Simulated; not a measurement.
# GaN: Mg on a Ga site

Computed with DFT PBE, scalar-relativistic, plane waves, PAW. Run with 420 eV cutoff, 3×3×3 k-mesh, Gaussian smearing of 0.01 eV, collinear spin in charge 0 alone.

Host crystal, relaxed:

```
CELL_PARAMETERS angstrom
3.21837 0.00000 0.00000
-1.60919 2.78719 0.00000
0.00000 0.00000 5.24317
ATOMIC_POSITIONS crystal
Ga 0.66667 0.33333 0.49913
Ga 0.33333 0.66667 0.99913
N 0.66667 0.33333 0.87587
N 0.33333 0.66667 0.37587
```

Supercell of 36 atoms, rows in host cell vectors: 1 2 -1; 1 -1 -1; -2 -1 -1. Atoms relax at the host's cell from a start displaced at random by 0.06 Å near the defect, so other minima may exist. The cell is small, so energies carry finite-size errors of tenths of an eV. The host's Kohn–Sham gap is 1.71 eV. Atoms are taken from and returned to the elements' standard states. Charged cells are corrected for image charges with the computed static dielectric tensor (mean 10.9) and aligned with the host's potential at far atoms (alignment terms reach 0.12 eV). No band-filling term is added, and the Fermi level counts from the host's valence band top.

Defect: Mg on a Ga site set at (0.667, 0.333, 0.499) of the host cell. Before relaxation its nearest neighbours are 3 N at 1.97 Å, 1 N at 1.98 Å.

```json
{"charge": "0", "E_f at the valence band top (eV)": "1.02", "over the neutral state (eV)": "0.00", "moment (μB)": "0.33", "largest move (Å)": "0.09", "atoms near the site": "3 N at 2.05 Å, 1 N at 2.06 Å"}
{"charge": "-1", "E_f at the valence band top (eV)": "1.16", "over the neutral state (eV)": "0.14", "moment (μB)": "0.00", "largest move (Å)": "0.08", "atoms near the site": "3 N at 2.04 Å, 1 N at 2.06 Å"}
```

Among the charges computed the stable one is 0 at the valence band top, changing to -1 at 0.14 eV. In charge 0 the cell has partly filled bands: a level of the defect may be part filled, the carrier may sit in the host's bands, or levels may cross between the k points, so transitions that involve it are doubtful. Fractional moments come from partly filled bands of the small cell.

Cost: 3 runs of about 58 core-minutes in all, on Intel Xeon Processor @ 2.70GHz (shared hosts).